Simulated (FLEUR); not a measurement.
# AgI (Fm-3m) in FLEUR: further runs, part 2 of 2

FLEUR MaX-R8.1 (patched build s14).

### Step 3. Density of states, PBEsol+U, collinear spin, ferromagnetic start, spin-orbit coupling

The input, inp.xml:

```xml
<?xml version="1.0" encoding="UTF-8" standalone="no"?>
<fleurInput fleurInputVersion="0.39">
   <comment>
      AgI                                                                                                 
   </comment>
   <calculationSetup>
      <cutoffs Kmax="3.8" Gmax="11.8" GmaxXC="11.8" numbands="all"/>
      <scfLoop itmax="100" minDistance="0.0002" maxIterBroyd="50" imix="Anderson" alpha="0.05" precondParam="0.0" spinf="2.0"/>
      <coreElectrons ctail="T" frcor="F" kcrel="0" coretail_lmax="0"/>
      <xcFunctional name="PBEs" relativisticCorrections="F"/>
      <magnetism jspins="2"/>
      <soc l_soc="T" theta="0.9553166" phi="0.7853982" spav="F"/>
      <expertModes spex="0" secvar="F"/>
      <geometryOptimization l_f="F" forcealpha="1.0" forcemix="BFGS" epsdisp="0.00001" epsforce="0.00001"/>
      <ldaU l_linMix="F" mixParam="0.05" spinf="1.0"/>
   </calculationSetup>
   <cell>
      <bzIntegration valenceElectrons="42.0" mode="hist" fermiSmearingEnergy="0.00183747">
         <kPointListSelection listName="default-1"/>
         <!-- k-points included here -->
         <xi:include xmlns:xi="http://www.w3.org/2001/XInclude" href="kpts.xml"> </xi:include>
      </bzIntegration>
      <!-- symmetry operations included here -->
      <xi:include xmlns:xi="http://www.w3.org/2001/XInclude" href="sym.xml"> </xi:include>
      <bulkLattice scale="1.0">
         <bravaisMatrix>
[... 30 lines left out ...]
            <stateOccupation state="(5s1/2)" spinUp="0.500000" spinDown="0.500000"/>
         </electronConfig>
         <energyParameters s="5" p="5" d="4" f="4"/>
         <ldaU l="2" U="2" J="0.9" l_amf="F"/>
         <lo type="SCLO" l="0" n="4" eDeriv="0"/>
         <lo type="SCLO" l="1" n="4" eDeriv="0"/>
         <lo type="SCLO" l="1" n="4" eDeriv="1"/>
         <lo type="SCLO" l="3" n="4" eDeriv="2"/>
      </species>
   </atomSpecies>
   <atomGroups>
      <atomGroup species="Iodine (I).501">
         <relPos label="                   1">1.000/2.000 1.000/2.000 1.000/2.000</relPos>
         <force calculate="T" relaxXYZ="TTT"/>
      </atomGroup>
      <atomGroup species="Silver (Ag)">
         <relPos label="                   2">.0000000000 .0000000000 .0000000000</relPos>
         <force calculate="T" relaxXYZ="TTT"/>
      </atomGroup>
   </atomGroups>
   <output dos="F" band="F" slice="F">
      <checks vchk="F" cdinf="F"/>
      <bandDOS minEnergy="-.5*Htr" maxEnergy="0.5*Htr" sigma="0.015" storeEVData="T"/>
      <vacuumDOS vacdos="F" integ="F" star="F" nstars="0" locx1="0.0" locy1="0.0" locx2="0.0" locy2="0.0" nstm="0" tworkf="0.0"/>
      <unfoldingBand unfoldBand="F" supercellX="1" supercellY="1" supercellZ="1"/>
      <plotting iplot="0" polar="F">
         <plot TwoD="T" vec1="  1.0  0.0  0.0" vec2="  0.0  1.0  0.0" vec3="  0.0  0.0  1.0" zero="  0.0  0.0  0.0" file="plot"/>
      </plotting>
      <chargeDensitySlicing numkpt="0" minEigenval="0.0" maxEigenval="0.0" nnne="0" pallst="F"/>
      <specialOutput eonly="F"/>
      <magneticCircularDichroism mcd="F" energyLo="-10.0" energyUp="0.0"/>
   </output>
  <!-- We include the file relax.xml here to enable relaxations (see documentation) -->
  <xi:include xmlns:xi="http://www.w3.org/2001/XInclude" href="relax.xml"> <xi:fallback/> </xi:include>
</fleurInput>
```

The input, crystal.txt:

```
AgI
&input cartesian=F /
0.0000000000  3.0845000000  3.0845000000
3.0845000000  0.0000000000  3.0845000000
3.0845000000  3.0845000000  0.0000000000
1.8897261246
1.0 1.0 1.0

2
53 0.5000000000  0.5000000000  0.5000000000 : 0.501
47 0.0000000000  0.0000000000  0.0000000000

&soc 0.9553166 0.7853982 /
&kpt div1=5 div2=5 div3=5 gamma=T /
```

The input, inp.xml (dos):

```
<?xml version="1.0" encoding="UTF-8" standalone="no"?>
<fleurInput fleurInputVersion="0.39">
   <comment>
      AgI                                                                                                 
   </comment>
   <calculationSetup>
      <cutoffs Kmax="3.8" Gmax="11.8" GmaxXC="11.8" numbands="all"/>
      <scfLoop itmax="100" minDistance="0.0002" maxIterBroyd="50" imix="Anderson" alpha="0.05" precondParam="0.0" spinf="2.0"/>
      <coreElectrons ctail="T" frcor="F" kcrel="0" coretail_lmax="0"/>
      <xcFunctional name="PBEs" relativisticCorrections="F"/>
      <magnetism jspins="2"/>
      <soc l_soc="T" theta="0.9553166" phi="0.7853982" spav="F"/>
      <expertModes spex="0" secvar="F"/>
      <geometryOptimization l_f="F" forcealpha="1.0" forcemix="BFGS" epsdisp="0.00001" epsforce="0.00001"/>
      <ldaU l_linMix="F" mixParam="0.05" spinf="1.0"/>
   </calculationSetup>
   <cell>
      <bzIntegration valenceElectrons="42.0" mode="hist" fermiSmearingEnergy="0.00183747">
         <kPointListSelection listName="default-1"/>
         <!-- k-points included here -->
         <xi:include xmlns:xi="http://www.w3.org/2001/XInclude" href="kpts.xml"> </xi:include>
[... 34 lines left out ...]
            <valenceConfig>(4s1/2) (4p1/2) (4p3/2) (5s1/2) (4d3/2) (4d5/2)</valenceConfig>
            <stateOccupation state="(5s1/2)" spinUp="0.500000" spinDown="0.500000"/>
         </electronConfig>
         <energyParameters s="5" p="5" d="4" f="4"/>
         <ldaU l="2" U="2" J="0.9" l_amf="F"/>
         <lo type="SCLO" l="0" n="4" eDeriv="0"/>
         <lo type="SCLO" l="1" n="4" eDeriv="0"/>
         <lo type="SCLO" l="1" n="4" eDeriv="1"/>
         <lo type="SCLO" l="3" n="4" eDeriv="2"/>
      </species>
   </atomSpecies>
   <atomGroups>
      <atomGroup species="Iodine (I).501">
         <relPos label="                   1">1.000/2.000 1.000/2.000 1.000/2.000</relPos>
         <force calculate="T" relaxXYZ="TTT"/>
      </atomGroup>
      <atomGroup species="Silver (Ag)">
         <relPos label="                   2">.0000000000 .0000000000 .0000000000</relPos>
         <force calculate="T" relaxXYZ="TTT"/>
      </atomGroup>
   </atomGroups>
   <output dos="T" band="F" slice="F">
      <checks vchk="F" cdinf="F"/>
      <bandDOS minEnergy="-0.8*Htr" maxEnergy="0.5*Htr" sigma="0.005" storeEVData="T"/>
      <vacuumDOS vacdos="F" integ="F" star="F" nstars="0" locx1="0.0" locy1="0.0" locx2="0.0" locy2="0.0" nstm="0" tworkf="0.0"/>
      <unfoldingBand unfoldBand="F" supercellX="1" supercellY="1" supercellZ="1"/>
      <plotting iplot="0" polar="F">
         <plot TwoD="T" vec1="  1.0  0.0  0.0" vec2="  0.0  1.0  0.0" vec3="  0.0  0.0  1.0" zero="  0.0  0.0  0.0" file="plot"/>
      </plotting>
      <chargeDensitySlicing numkpt="0" minEigenval="0.0" maxEigenval="0.0" nnne="0" pallst="F"/>
      <specialOutput eonly="F"/>
      <magneticCircularDichroism mcd="F" energyLo="-10.0" energyUp="0.0"/>
   </output>
  <!-- We include the file relax.xml here to enable relaxations (see documentation) -->
  <xi:include xmlns:xi="http://www.w3.org/2001/XInclude" href="relax.xml"> <xi:fallback/> </xi:include>
</fleurInput>
```

Potentials or basis: all-electron, FLAPW.

The run is started by

```console
$ inpgen -f crystal.txt -profile fastHighL
$ # inp.xml edited to the form shown
$ fleur
$ # inp.xml edited to the form shown
$ fleur   # second run, on inp.xml (dos)
```

Run time: 5.3 min. Hardware: 1 thread of AMD EPYC 9R45 (Zen 5), shared host; peak memory 0.25 GiB.

It converged, with:

* Free energy: -338260.3865 eV
* Band gap on the k mesh: 0.82 eV, indirect (least direct gap 1.79 eV)
* Net moment: 0.00 μB per cell
* Valence electrons inside the program's atomic spheres: I 20.78; Ag 17.90 (radii I 2.56, Ag 2.66 bohr)

Levels at points of the mesh, in eV from the valence-band top:
| k point | band 38 | band 39 | band 40 | band 41 | band 42 | band 43 | band 44 | band 45 | band 46 | band 47 |
| --- | --- | --- | --- | --- | --- | --- | --- | --- | --- | --- |
| (0.00, 0.00, 0.00) | -2.04 | -0.97 | -0.97 | -0.97 | -0.97 | 0.82 | 0.82 | 8.09 | 8.09 | 8.09 |

Orbital moments (μB): I +0.000; Ag +0.000

Core levels (eV from the Fermi level):
```csv
atom,levels
1 I,"1s1/2 -32940.0, 2s1/2 -5083.6, 2p1/2 -4769.9, 2p3/2 -4471.4, 3s1/2 -1021.6, 3p1/2 -891.9, 3p3/2 -835.7, 4s1/2 -174.8, 3d3/2 -607.0, 3d5/2 -595.2"
2 Ag,"1s1/2 -25297.2, 2s1/2 -3720.1, 2p1/2 -3457.3, 2p3/2 -3282.1, 3s1/2 -678.1, 3p1/2 -573.5, 3p3/2 -542.6, 3d3/2 -357.4, 3d5/2 -351.1"
```

Caveat: an odd mesh through Γ misses points on the zone boundary, where band edges often lie. The state reached can hang on the start; a lower one may exist.

### Step 4. Single point, PBE+U, collinear spin, random start

Changes to inp.xml since step 3:

```diff
@@ -6,8 +6,8 @@
    <calculationSetup>
-      <cutoffs Kmax="3.8" Gmax="11.8" GmaxXC="11.8" numbands="all"/>
+      <cutoffs Kmax="3.8" Gmax="11.8" GmaxXC="11.8" numbands="0"/>
       <scfLoop itmax="100" minDistance="0.0002" maxIterBroyd="50" imix="Anderson" alpha="0.05" precondParam="0.0" spinf="2.0"/>
       <coreElectrons ctail="T" frcor="F" kcrel="0" coretail_lmax="0"/>
-      <xcFunctional name="PBEs" relativisticCorrections="F"/>
+      <xcFunctional name="pbe" relativisticCorrections="F"/>
       <magnetism jspins="2"/>
-      <soc l_soc="T" theta="0.9553166" phi="0.7853982" spav="F"/>
+      <soc l_soc="F" theta="0.0" phi="0.0" spav="F"/>
       <expertModes spex="0" secvar="F"/>
@@ -17,3 +17,3 @@
    <cell>
-      <bzIntegration valenceElectrons="42.0" mode="hist" fermiSmearingEnergy="0.00183747">
+      <bzIntegration valenceElectrons="42.0" mode="gauss" fermiSmearingEnergy="0.00183747">
          <kPointListSelection listName="default-1"/>
@@ -33,3 +33,3 @@
    <atomSpecies>
-      <species name="Iodine (I).501" element="I" atomicNumber="53">
+      <species name="Iodine (I)-.441" element="I" atomicNumber="53">
          <mtSphere radius="2.56" gridPoints="847" logIncrement="0.015"/>
@@ -40,3 +40,3 @@
             <stateOccupation state="(5p1/2)" spinUp="0.8333333333333" spinDown="0.8333333333333"/>
-            <stateOccupation state="(5p3/2)" spinUp="1.9171666666667" spinDown="1.4161666666667"/>
+            <stateOccupation state="(5p3/2)" spinUp="1.4461666666667" spinDown="1.8871666666667"/>
          </electronConfig>
@@ -59,3 +59,3 @@
          <energyParameters s="5" p="5" d="4" f="4"/>
-         <ldaU l="2" U="2" J="0.9" l_amf="F"/>
+         <ldaU l="2" U="5.3" J="0.5" l_amf="F"/>
          <lo type="SCLO" l="0" n="4" eDeriv="0"/>
@@ -67,3 +67,3 @@
    <atomGroups>
-      <atomGroup species="Iodine (I).501">
+      <atomGroup species="Iodine (I)-.441">
          <relPos label="                   1">1.000/2.000 1.000/2.000 1.000/2.000</relPos>
```

The input, crystal.txt:

```
AgI
&input cartesian=F /
0.0000000000  3.0845000000  3.0845000000
3.0845000000  0.0000000000  3.0845000000
3.0845000000  3.0845000000  0.0000000000
1.8897261246
1.0 1.0 1.0

2
53 0.5000000000  0.5000000000  0.5000000000 : -0.441
47 0.0000000000  0.0000000000  0.0000000000

&kpt div1=8 div2=8 div3=8 gamma=T /
```

The run is started by

```console
$ inpgen -f crystal.txt -profile fastHighL
$ # inp.xml edited to the form shown
$ fleur
```

It took 44 s on 1 thread of AMD EPYC 9R45 (Zen 5), shared host; peak memory 0.08 GiB.

Results (log left out):

```yaml
Free_energy: -338407.9731 eV
Band_gap_on_the_k_mesh: 1.32 eV, indirect (least direct gap 2.38 eV)
Net_moment: 0.00 μB per cell
Valence_electrons_inside_the_program's_atomic_spheres: I 20.81; Ag 17.94 (radii I 2.56, Ag 2.66 bohr)
```

Levels at points of the mesh, in eV from the valence-band top:
Spin up:
| k point | band 19 | band 20 | band 21 | band 22 | band 23 | band 24 |
| --- | --- | --- | --- | --- | --- | --- |
| (0.00, 0.00, 0.00) | -0.85 | -0.85 | -0.85 | 1.54 | 8.55 | 8.55 |
| (0.00, 0.00, 0.50) | -3.17 | 0.00 | 0.00 | 3.92 | 5.94 | 5.94 |
| (0.00, 0.50, 0.50) | -3.37 | -1.88 | -1.88 | 1.32 | 5.93 | 9.68 |
Spin down:
| k point | band 18 | band 19 | band 20 | band 21 | band 22 | band 23 | band 24 | band 25 |
| --- | --- | --- | --- | --- | --- | --- | --- | --- |
| (0.00, 0.00, 0.00) | -4.10 | -0.85 | -0.85 | -0.85 | 1.54 | 8.55 | 8.55 | 8.55 |
| (0.00, 0.00, 0.50) | -3.95 | -3.17 | 0.00 | 0.00 | 3.92 | 5.94 | 5.94 | 6.40 |
| (0.00, 0.50, 0.50) | -3.74 | -3.37 | -1.88 | -1.88 | 1.32 | 5.93 | 9.68 | 10.35 |

Eigenvalues of the final occupation matrices:
```csv
site,spin,trace,eigenvalues
atom type 2,1,4.75,0.95 0.95 0.95 0.96 0.96
atom type 2,2,4.75,0.95 0.95 0.95 0.96 0.96
```

Core levels (eV from the Fermi level):
```
atom                                                                                                                                            levels
 1 I  1s1/2 -32955.9, 2s1/2 -5085.4, 2p1/2 -4770.9, 2p3/2 -4472.1, 3s1/2 -1021.9, 3p1/2 -891.9, 3p3/2 -835.7, 4s1/2 -174.7, 3d3/2 -606.7, 3d5/2 -594.9
2 Ag                 1s1/2 -25310.4, 2s1/2 -3721.0, 2p1/2 -3457.4, 2p3/2 -3282.0, 3s1/2 -677.7, 3p1/2 -572.9, 3p3/2 -541.9, 3d3/2 -356.4, 3d5/2 -350.2
```

Caveat: spin-orbit coupling is left out, which moves the levels of the heavy elements.

### Step 5. Summary

```tsv
task	level	spin	U	fixed moment (μB)	cell	k mesh	smearing	inpgen profile	hund's J (eV)	around-mean-field double counting	gmax	muffin-tin radii	kmax	gap on the mesh (eV)	moment (μB)
single point	LDA (Perdew-Zunger)+U	collinear, ferromagnetic start	Ag d U = 5.3 eV, J = 0.5 eV	0.12	atoms moved at random, drawn with an rms of 0.02 Å	5 × 5 × 5	fermi-dirac 0.1 eV	moderate	0.5	yes	22.5 1/bohr	I 2.53, Ag 2.66 bohr	4.5 1/bohr	-	0.12
density of states	PBEsol+U	collinear, ferromagnetic start, SOC	Ag d U = 2 eV, J = 0.9 eV	-	as given	5 × 5 × 5	fermi-dirac 0.05 eV	fastHighL	0.9	no	11.8 1/bohr	I 2.56, Ag 2.66 bohr	3.8 1/bohr	0.82	0.00
single point	PBE+U	collinear, random start	Ag d U = 5.3 eV, J = 0.5 eV	-	as given	8 × 8 × 8	gaussian 0.05 eV	fastHighL	0.5	no	11.8 1/bohr	I 2.56, Ag 2.66 bohr	3.8 1/bohr	1.32	0.00
```

Alike in all rows: potentials or basis all-electron, FLAPW.

Caveats: the total moment is fixed, so each spin has its own Fermi level (some runs); an odd mesh through Γ misses points on the zone boundary, where band edges often lie (some runs); spin-orbit coupling is left out, which moves the levels of the heavy elements (some runs).

Compare energies only between runs with the same functional and basis.
